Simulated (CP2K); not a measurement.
Crystal: CsO2.

```
CELL_PARAMETERS angstrom
4.85050 0.00000 0.00000
0.71825 4.79703 0.00000
-2.78438 -2.39852 3.16572
ATOMIC_POSITIONS crystal
Cs 0.00000 0.00000 0.00000
O 0.58110 0.58110 0.00000
O 0.41890 0.41890 0.00000
```

| Property | Result |
| --- | --- |
| Program | CP2K 2026.2 |
| Task | single point |
| Functional | PBE |
| Potentials or basis | POTENTIAL_UZH Cs GTH-PBE-q9, O GTH-PBE-q6; TZVP-MOLOPT-PBE-GTH basis |
| Density cutoff | 8163 eV |
| k mesh | 8 × 8 × 8 |
| Occupations | fermi-dirac, width 0.05 eV |
| Spin | no spin polarisation |

On this cell: pressure 9.0 GPa; largest force 10.612 eV/Å; band gap on the k mesh none (metal or under the smearing width).

The same run follows on a disturbed copy (atoms moved at random, drawn with an rms of 0.05 Å):

```
Cs O
1.0
     4.85050    0.00000    0.00000
     0.71825    4.79703    0.00000
    -2.78438   -2.39852    3.16572
Cs O
1 2
Direct
  0.99285 0.01039 0.00210
  0.57888 0.58809 0.01116
  0.41768 0.41028 0.00182
```

Task: What does the disturbed cell give?

Result: The energy (extrapolated to zero smearing) moves by -64.9 meV/atom; pressure 7.5 GPa; largest force 8.668 eV/Å; band gap on the k mesh none (metal or under the smearing width).

Forces in eV/Å, atoms in the order of the input:
```
Cs   0.007 -0.085  0.019
O    6.328  5.922  0.172
O   -6.330 -5.839 -0.192
```

Stress tensor (GPa, compression positive):
```
11.91 10.96  0.38
10.96 10.49  0.36
 0.38  0.36  0.16
```

Caveats: the basis of atomic orbitals isn't converged, which shifts pressures, moduli and gaps; an odd number of electrons without spin polarisation forces a metal; a magnetic or distorted state may lie lower.

Run times: of two timed runs behind this (PBE single point; inputs of 3 atoms), the shorter took 59 s of wall time and the longer 75 s, on one thread of Arm Neoverse V1. Launch command: `OMP_NUM_THREADS=1 cp2k.psmp -i cso2_scf.inp -o cso2_scf.out`. The hosts were shared with other jobs.
